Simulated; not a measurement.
# How much do the gradients of TiH8N2F6 depend on the method?

Cell: a computed structure from the Materials Project (it need not be an observed phase), taken as it stands.

Space group P-3m1 (No. 164); a = 5.8783, c = 4.6241 Å, γ = 120.00°.

```csv
site,Wyckoff,site symmetry,x,y,z
Ti,1a,-3m.,0.0000,0.0000,0.0000
H2,2d,3m.,0.3333,0.6667,0.0879
H4,6i,.m.,0.2391,0.4783,0.3862
N,2d,3m.,0.3333,0.6667,0.3088
F,6i,.m.,0.1519,0.8481,0.7700
```

One atom of each set is listed.

First run. Method: Kohn–Sham DFT, PBE, plane waves and PAW, scalar-relativistic, 420 eV cutoff, Γ-centred 4×4×5 k-points, Fermi–Dirac smearing 0.02 eV.

```tsv
site	V_zz (10²¹ V/m²)	η
Ti	0.65	0.00
H2	3.26	0.00
H4	3.15	0.01
N	0.47	0.00
F	4.42	0.08
```

Second run. The same atoms and settings, except that the gradients are read without the response of the frozen cores to their surroundings (frozen_core: stored), which the first run includes.

(1) Given the first result, estimate the second.

Results:

(1) 

```json
{"site": "Ti", "V_zz": "0.67", "η": "0.00", "change of V_zz": "+0.02"}
{"site": "H2", "V_zz": "3.26", "η": "0.00", "change of V_zz": "0.00"}
{"site": "H4", "V_zz": "3.15", "η": "0.01", "change of V_zz": "0.00"}
{"site": "N", "V_zz": "0.49", "η": "0.00", "change of V_zz": "+0.02"}
{"site": "F", "V_zz": "4.54", "η": "0.08", "change of V_zz": "+0.12"}
```

The largest change of V_zz is on F, from 4.42 to 4.54. In per cent, |V_zz| changes by +3 on Ti, 0 on H, +3 on F (all sites that start above 0.5).

At this cell the principal stresses reach 5 GPa in size with PBE, which can matter for small gradients. The largest force is 0.3 eV/Å, so the atoms aren't at the calculated equilibrium and relaxing them would move these values. The lattice is static: at room temperature ammonium may turn and average the couplings of its hydrogen.

Cost: of two timed runs behind this (inputs of 17 atoms), the shorter took 8.9 s of wall time and the longer 9.3 s, on one thread of Arm Neoverse V1. Launch command: `dft run input.yaml --threads 1 --pin off --max-ram 2560MiB --backend cpu --events-out ev --progress --plain --runs-dir out`. The hosts were shared with other jobs. The program was a development build.
